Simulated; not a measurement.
# EuMg₂Sb₂

The computed numbers are results of PBE+U (U_eff = 6 eV on Eu 4f), scalar-relativistic (collinear spin) in a plane-wave PAW code at 420 eV, Γ-centred 4×4×2 mesh, 0.05 eV Gaussian smearing; PAW files: the program's generated set soft_2.

```
CELL_PARAMETERS angstrom
4.73622 0.00000 0.00000
-2.36811 4.10169 0.00000
0.00000 0.00000 7.76554
ATOMIC_POSITIONS crystal
Eu 0.00000 0.00000 0.00000
Mg 0.33333 0.66667 0.62949
Mg 0.66667 0.33333 0.37051
Sb 0.66667 0.33333 0.74735
Sb 0.33333 0.66667 0.25265
```

The chain of runs began from a cell as deposited in COD, expanded in volume.

Starting moments: Eu 7.6 μB on each such atom, all parallel.

The open shells were started in several ways at this geometry:
- carried from the relaxation
- from atoms, symmetry kept, no search for lower states
- from atoms, default search
- from atoms, wider search

Task: Do they end in different states?

Result: No. All 4 end within 0.5 meV/atom, with a gap of 0.51 eV, spin moments Eu 6.95 μB and occupations Eu1 up: 1.00 1.00 1.00 1.00 1.00 1.00 1.00; Eu1 down: 0.00 0.00 0.00 0.00 0.00 0.00 0.00.

For elements this heavy, spin–orbit coupling would shift levels and gaps; it isn't included here. Site moments are of spin, integrated over atomic spheres. The k-mesh is coarse, so small energy differences aren't converged.

Run times: 5 of the runs behind this (inputs of 5 atoms) needed 2.5 to 43 s of wall time each (median 12 s), on 4 threads of Arm Neoverse V2. Launch command: `dft run input.yaml --threads 4 --pin off --max-ram 7168MiB --backend cpu --events-out ev --progress --plain --runs-dir out`. The hosts were shared, so the times are rough. The program was a development build.
